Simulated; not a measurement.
# BiO (R3m): a series of runs

One crystal, BiO, is run at these levels: HSE06; tasks: band structure, single point, equation of state.

All numbers are computed with an electronic-structure code; they aren't measurements. Logs are shortened: lines on timing, memory, paths and dates and some standing lists are left out, and cuts for length are marked.

**1. The crystal as given**

The structure is trigonal, space group R3m (No. 160). Conventional cell: a = 4.000 Å, b = 4.000 Å, c = 9.367 Å, α = 90.00°, β = 90.00°, γ = 120.00°. Around Bi (site symmetry 3m) lie 4 O at 2.41 to 2.44 Å. O (site symmetry 3m) has 4 Bi at 2.41 to 2.44 Å as nearest neighbours.

The cell comes from a database or a generator and needn't be the stable form of this composition.

**2. Band structure, HSE06**

File input:

```
crystal:
  lattice:
    - [1.9998985427, 1.154641962, 3.1223286876]
    - [-1.9998985427, 1.154641962, 3.1223286876]
    - [0.0, -2.309283924, 3.1223286876]
  atoms:
    - { symbol: Bi, position: [0.007272, 0.007272, 0.007272] }
    - { symbol: O, position: [0.267728, 0.267728, 0.267728] }
hamiltonian:
  xc: hse06
  pseudopotentials: { kind: paw }
kpoints:
  mp_grid: { grid: [6, 6, 6] }
  band_path:
    path:
      - [[0.0, 0.0, 0.0], [0.5, 0.0, 0.0], [0.5, 0.2578354534, -0.2578354534]]
      - [[0.7421645466, 0.5, 0.2578354534], [0.5, 0.5, 0.5], [0.0, 0.0, 0.0], [0.3789177267, 0.0, -0.3789177267]]
      - [[0.6210822733, 0.3789177267, 0.0], [0.5, 0.5, 0.0], [0.6210822733, 0.6210822733, 0.2578354534], [0.5, 0.5, 0.5]]
      - [[0.5, 0.0, 0.0], [0.7421645466, 0.3789177267, 0.3789177267]]
    npoints: 4
scf:
  occupations: { method: fermi_dirac, width: 0.05 }
  n_extra_bands: 6
output:
  forces: true
  stress: true
  eigenvalues: true
  fatbands: false
```

Potentials or basis: built-in PAW.

Output:

```text
Warning: output.stress: scf.convergence.dr2_threshold = 1e-7 eV (the SCF's general default) is looser than the 2e-10 eV advised for a printed stress (1e-10 eV for each atom of the cell: 2). What an SCF threshold leaves in a stress goes as its square root, and in the free energy as the threshold itself, and one threshold admits the most on a small cell: of the crystals measured, under no hybrid functional and no lock of the moments, on runs that ended without the residual-converged pass, on stresses that held no estimate of that error, the worst erred by over 100 MPa in a component at 1e-7 eV an atom and by under 5 at 1e-10. Set scf.convergence.dr2_threshold to 2e-10 eV or tighter. The threshold is an SCF's pass mark: one that does not reach it within its budget of iterations ends unconverged, or closes short of it on a stop that the run arms, and scf.convergence.dr2_threshold's page says what that costs each kind of run
Warning: output.stress: scf.exx.energy_threshold = 1e-6 eV is looser than the 2e-8 eV advised for a stress under a hybrid functional (1e-8 eV for each atom of the cell: 2). Every SCF of the exchange loop can meet its threshold on dr2 while the loop round them stops early: no threshold on dr2 bounds what that leaves in the stress. Set scf.exx.energy_threshold to 2e-8 eV or tighter. The threshold is the loop's pass mark: a loop that does not reach it within its budget of cycles ends unconverged, and scf.exx.energy_threshold's page has the law
scf.n_extra_bands = 6 over 11 filled bands (N_el = 21.0): the run solves 17 bands
GPUs: using 1 of 1 available (devices: 1).
Engine: dft, x86_64-unknown-linux-gnu
Pseudopotentials: kind: paw
Pseudopotential: Bi, paw, valence charge 15, recommended cutoff 420 eV (normal), Bi.paw
Pseudopotential: O, paw, valence charge 6, recommended cutoff 420 eV (normal), O.paw
Functional definition: HSE06
  parameter a = 0.25
  parameter omega = 0.11/bohr
  exchange = pbe_x - a*pbe_x_sr(omega) + a*exact_x_sr(omega)
  correlation = pbe_c
device memory: the entry about to start is reckoned to put 0.5 GiB on a device that reports 51.1 GiB free (of which the cap on the GPU budget leaves the run 18.0 GiB)
GPU FFT provider: cuFFT
GPU libraries: cuBLAS 13.8.2, cuFFT 12.4.0, cuSOLVER 12.3.4
Crystal: 2 atoms, lattice volume = 43.260 Å³
Basis set: ecut = 420 eV, 857 PW (Γ), exchange–correlation on 54×54×54 points (8 copies of the dense FFT grid, shifted against one another)
Bands: 17, of which v1, the nominal top of the filled ones, is band 11 counted from 1 (10 counted from 0)
Symmetry: 6 space group operations
Space group: R3m (ITA 160), of the structure as read, at distance tolerance 3.5e-5 Å
k-points: 32 of 216 (time reversal used)
Non-local potential: Bi, projectors of the file, l = 0: 2, l = 1: 2, l = 2: 2, l = 3: 2
Non-local potential: O, projectors of the file, l = 0: 2, l = 1: 2, l = 2: 1
PAW form: soft (Blöchl's): semilocal exchange-correlation on the pseudo side does not see the compensation charge
PAW frozen core: Bi, regenerated for the run's functional, and the local potential with it (the file was generated under x = pbe(κ = 0.804, μ = 0.2195149727645171), c = pbe(β = 0.06672455060314922))
PAW frozen core: O, regenerated for the run's functional, and the local potential with it (the file was generated under x = pbe(κ = 0.804, μ = 0.2195149727645171), c = pbe(β = 0.06672455060314922))
PAW one-centre angular grid: Bi, 590 points (default); XC on 64 Gauss nodes
PAW one-centre angular grid: O, 110 points (default); XC on 96 Gauss nodes
Initial density: superposition of atomic densities (neutral atoms: chi_scale 0, normalization atom), corrected by the library's trained network
Initial wavefunctions: pseudopotential atomic-orbital guess
GPU buffer pool allocated for 19683 grid points (all kernels)
GPU transforms: local potential and band sums: pruned to the plane-wave sphere, on 25×25×25
[... 50 lines left out ...]
SCF iter   6: F=—  HF=-12965.449703 eV  |F-HF|=—  |Δ(HF+E_count)|=   3.73e-9  Δρ=1.18e-6  dr2=4.00e-10  ethr=1.90e-11  ⟨swp⟩=3.9  Hψ=1316  notcnv=0  defer=1
SCF iter   7: F=-12965.449703 eV  HF=-12965.449703 eV  |F-HF|=1.82e-11  |Δ(HF+E_count)|=  2.18e-11  Δρ=2.87e-7  dr2=1.11e-10  ethr=1.31e-12  ⟨swp⟩=3.1  Hψ=1024  notcnv=0
SCF 3 converged in 7 iterations: F = -12965.449703 eV  dr2 = 1.11e-10
  Residual-converged pass: ⟨swp⟩=3.8  Hψ=1229  notcnv=0  max |occ|·‖R‖ = 2.7e-7 eV (tolerance 2.7e-7 eV)  dr2=1.10e-10  dr2_onsite=3.31e-12  max |Δocc| = 2.8e-13
hybrid outer 2: dexx = +2.166e-7 eV, tail = 5.24e-9 eV, Δε = 3.10e-3 eV (about 6.49e-5 eV left of the loop's levels), ΔF = 2.22e-3 eV/Å (tail 4.11e-4)
device memory: the entry about to start is reckoned to put 0.4 GiB on a device that reports 51.1 GiB free (of which the cap on the GPU budget leaves the run 18.0 GiB)
NSCF: frozen V_eff on 40 k-points, pencils in batches of 32, up to order 76
hybrid SCF converged: 2 outer / 15 inner (+10 warm-up), last move |dexx| = 2.17e-7 eV, tail = 5.24e-9 eV
Stability not checked: this state was not tested for a lower state beside it, because the functional holds exact exchange (a hybrid, or Hartree-Fock), whose exchange loop this test does not read (fock_operator; see scf.lower_state_search)
Free energy (F): -12965.449703 eV
Frozen-core exchange: fock
Harris-Foulkes:  -12965.449703 eV  (|F-HF|=1.82e-11)
Internal energy: -12965.439961 eV  (E = F + TS)
E sigma→0 (E₀):  -12965.444832 eV
Entropy (-TS):   -0.009742 eV (-4.871 meV/atom)
Fermi energy:    9.962837 eV
--- Per-component energies (eV) ---
  E_band       = -154.943621
  E_kinetic    = 473.236024
  E_local      = -1893.501396  (includes V_loc(G=0)·N_el)
  E_nonlocal   = 610.914374
  E_hartree    = 626.054908
  E_xc         = -180.637711
  E_vxc        = -189.761367  (∫ρ·V_xc dr)
  E_exx        = -53.363875  (= α·E_x^exact, valence–valence)
  E_paw        = -10814.885123  (= ΣΔE_a)
  E_vpaw       = -301.214918  (= ΣTr[D̂ρ^β])
  E_aug_tail   = 0.001784  (compensation charges beyond the density's cutoff)
  E_ewald      = -1733.383738
  E_core_change = 0.124792  (= ΣΔE_core)
  E_smearing   = -0.009742  (= −TS)
  E_closure    = -0.000000  (closes the sum)
  Σ components = -12965.449703   (vs F -12965.449703, Δ=-1.82e-12)
--- Forces (eV/Å), atoms counted from 1 ---
  atom   1  Bi     0.00000000     0.00000000     0.04706584
  atom   2  O      0.00000000    -0.00000000    -0.04710120
  max |Σ_I F_I| component: 3.54e-5 eV/Å
--- Stress (GPa, compression-positive) ---
       -2.713320       0.000000      -0.000000
        0.000000      -2.713320       0.000000
       -0.000000      -0.000000      -2.525767
  P = ⅓ Tr σ = -2.6508 GPa (-26.508 kbar)
--- Band table (eV; the first three rows and the last of 32) ---
  k-point 0: bands = ["-16.2411", "-16.2411", "-16.2217", "-16.1858", "-16.1858", "-12.2464", "-1.4981", "4.5720", "4.5720", "4.8441", "12.4481", "12.4481", "12.7556", "15.6933", "20.4609", "20.4609", "20.8704"]
  k-point 1: bands = ["-16.2615", "-16.2337", "-16.2159", "-16.1857", "-16.1831", "-12.0850", "-1.7978", "4.4230", "4.6423", "4.7353", "11.0905", "12.6891", "12.8037", "17.3226", "19.7365", "19.8138", "20.3182"]
  k-point 2: bands = ["-16.3036", "-16.2252", "-16.2125", "-16.1791", "-16.1673", "-11.7347", "-2.4193", "4.1497", "4.4326", "4.6800", "10.2305", "12.8521", "13.0655", "17.1979", "19.4172", "20.3296", "21.1422"]
  k-point 31: bands = ["-16.3307", "-16.2262", "-16.2262", "-16.1582", "-16.1582", "-11.4956", "-2.3021", "4.0044", "4.0173", "4.0173", "10.4427", "12.6209", "12.6209", "16.6747", "20.2961", "20.2961", "21.0696"]
```

Wall time 84 s (1 × NVIDIA H100 80GB HBM3 with 2 threads of AMD EPYC 7R13 (Zen 3), shared host); peak memory 2.3 GiB.

Results:

```yaml
Free_energy: -12965.4497 eV
Pressure: -2.7 GPa
Largest_force: 0.047 eV/Å
Band_gap_on_the_k_mesh: none (metal or under the smearing width)
```

Forces in eV/Å, atoms in the order of the input:
```
Bi   0.000  0.000  0.047
O    0.000  0.000 -0.047
```

Levels at the corners of the path, in eV from the Fermi level:
```
point  band 8  band 9  band 10  band 11  band 12  band 13
    Γ   -5.39   -5.39    -5.12     2.49     2.49     2.79
    L   -5.94   -5.65    -5.38     0.23     2.88     3.23
   B1   -7.13   -7.00    -3.03     0.05     0.74     3.37
    B   -7.13   -7.00    -3.03     0.05     0.74     3.37
    Z   -5.96   -5.95    -5.95     0.48     2.66     2.66
    Γ   -5.39   -5.39    -5.12     2.49     2.49     2.79
    X   -7.42   -6.30    -3.18    -1.05     2.12     3.53
    Q   -7.42   -6.30    -3.18    -1.05     2.12     3.53
    F   -6.84   -6.54    -3.38    -2.28     3.68     3.69
   P1   -7.29   -6.54    -3.51    -0.68     1.86     3.46
    Z   -5.96   -5.95    -5.95     0.48     2.66     2.66
    L   -5.94   -5.65    -5.38     0.23     2.88     3.23
    P   -7.29   -6.54    -3.51    -0.68     1.86     3.46
```

Caveat: spin-orbit coupling is left out, which moves the levels of the heavy elements; an odd number of electrons without spin polarisation forces a metal; a magnetic or distorted state may lie lower; the PAW data sets come from PBE, with cores solved anew for the run's functional, which leaves a small shift of forces and pressure; the thresholds are loose for stress.

(Continued in part 2 of 2.)
